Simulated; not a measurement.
**Strain response of AlGaN2**

Method: DFT PBEsol, scalar-relativistic, plane waves, PAW. Run with 420 eV cutoff, 12×12×6 k-mesh, Gaussian smearing of 0.02 eV, no spin polarisation.

Starting point, cell and atoms relaxed:

```
Al Ga N
1.0
     3.14668    0.00000    0.00000
    -1.57334    2.72510    0.00000
     0.00000    0.00000    5.09637
Al Ga N
1 1 2
Direct
  0.00000 0.00000 0.99953
  0.66667 0.33333 0.49720
  0.66667 0.33333 0.11256
  0.00000 0.00000 0.62711
```

Deformation: biaxial strain in the a-b plane, with the length and tilt of c and the atoms relaxed, all within the symmetry that the strain leaves. Energies are extrapolated to zero smearing. Gaps are Kohn–Sham gaps over the whole zone.

```csv
strain (%),ΔE (meV/atom),a (Å),b (Å),c (Å),gap (eV)
-6.0,123.1,2.958,2.958,5.251,2.76
-4.0,52.6,3.021,3.021,5.200,2.87
-2.0,12.6,3.084,3.084,5.149,2.88
+0.0,0.0,3.147,3.147,5.096,2.82
+2.0,11.5,3.210,3.210,5.043,2.57
+4.0,44.0,3.273,3.273,4.987,2.24
+6.0,94.2,3.335,3.335,4.926,1.91
```

Question: What stiffness (1/V) d²E/dε² at zero strain does a cubic fit over all points give?

Answer: A cubic fit gives (1/V) d²E/dε² = 885 GPa at zero strain (twice the biaxial modulus).

Question: How does the free axis c answer a small strain?

Answer: Between the innermost points its strain is -0.52 times the applied one.

Question: How fast does the gap move with strain on either side?

Answer: -34 meV per percent on the compressed side and -121 meV per percent on the stretched side; it is direct at -2.0 %, direct at zero and indirect at +2.0 %.

Cost: 14 of the runs behind this (inputs of 4 atoms) took 6.4 to 68 s of wall time each (median 11 s), on one thread of Arm Neoverse V2 or Intel Xeon Platinum 8488C (Sapphire Rapids). Among them: PBEsol single point, 6.4 s; PBEsol cell relaxation (6 runs), 54 to 68 s each. The times give a sense of scale, and aren't a controlled comparison. The hosts were shared, and the program was a development build.
